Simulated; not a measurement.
Relaxing SiRu

Method: DFT PBE, scalar-relativistic, plane waves, PAW. Settings: 420 eV cutoff, 14×14×14 k-mesh, Gaussian smearing of 0.10 eV, no spin polarisation.

What was changed in AlRu: Al → Si on all its sites, cell and atoms relaxed.

Command:

```bash
dft run input.yaml --threads 1 --pin off --max-ram 2560MiB --backend cpu --events-out ev --progress --plain --runs-dir out
```

Input:

```yaml
crystal:
  lattice:
    - [2.9281194306, 0.0, 0.0]
    - [0.0, 2.9281194306, 0.0]
    - [0.0, 0.0, 2.9281194306]
  atoms:
    - { symbol: Si, position: [0.0, 0.0, 0.0] }
    - { symbol: Ru, position: [0.5, 0.5, 0.5] }
basis:
  ecutwfc: 420
kpoints:
  mp_grid: { grid: [14, 14, 14] }
hamiltonian:
  xc: pbe
scf:
  occupations: { method: gaussian, width: 0.1 }
output:
  forces: true
  stress: true
  eigenvalues: true
relax:
  adjacent_minimum: "off"
  f_tol: 0.01
  max_steps: 60
  cell: { stress_tol: 0.1 }
```

F is the free energy. Steps run on the plane waves of an earlier cell, but the last one, and at times one on the way, on a freshly chosen basis, so a repeated geometry can differ a little in energy.

Steps:

```csv
step,F − F(1) (eV),largest force component (eV/Å),V (Å³/atom),P (GPa)
1,0.0000,0.000,12.553,2.05
2,-0.0012,0.000,12.669,-0.32
3,-0.0012,0.000,12.653,0.00
4,-0.0013,0.000,12.653,-0.01
```

Relaxed structure:

```cif
data_structure
_symmetry_space_group_name_H-M 'P 1'
_symmetry_Int_Tables_number 1
_cell_length_a 2.9359
_cell_length_b 2.9359
_cell_length_c 2.9359
_cell_angle_alpha 90.000
_cell_angle_beta 90.000
_cell_angle_gamma 90.000
_cell_volume 25.31
loop_
_atom_site_label
_atom_site_type_symbol
_atom_site_fract_x
_atom_site_fract_y
_atom_site_fract_z
_atom_site_occupancy
Si1 Si 0.00000 0.00000 0.00000 1
Ru1 Ru 0.50000 0.50000 0.50000 1
```

It takes space group Pm-3m (No. 221, cubic). Conventional cell: a = 2.936 Å, b = 2.936 Å, c = 2.936 Å, α = 90.00°, β = 90.00°, γ = 90.00°. Si (site symmetry m-3m) has 8 Ru at 2.54 Å as nearest neighbours. Ru (site symmetry m-3m) has 8 Si at 2.54 Å as nearest neighbours.

The run converged. It took 7 s on 1 thread of Intel(R) Xeon(R) Platinum 8488C (Sapphire Rapids), with other jobs on the host, peak memory 0.41 GiB.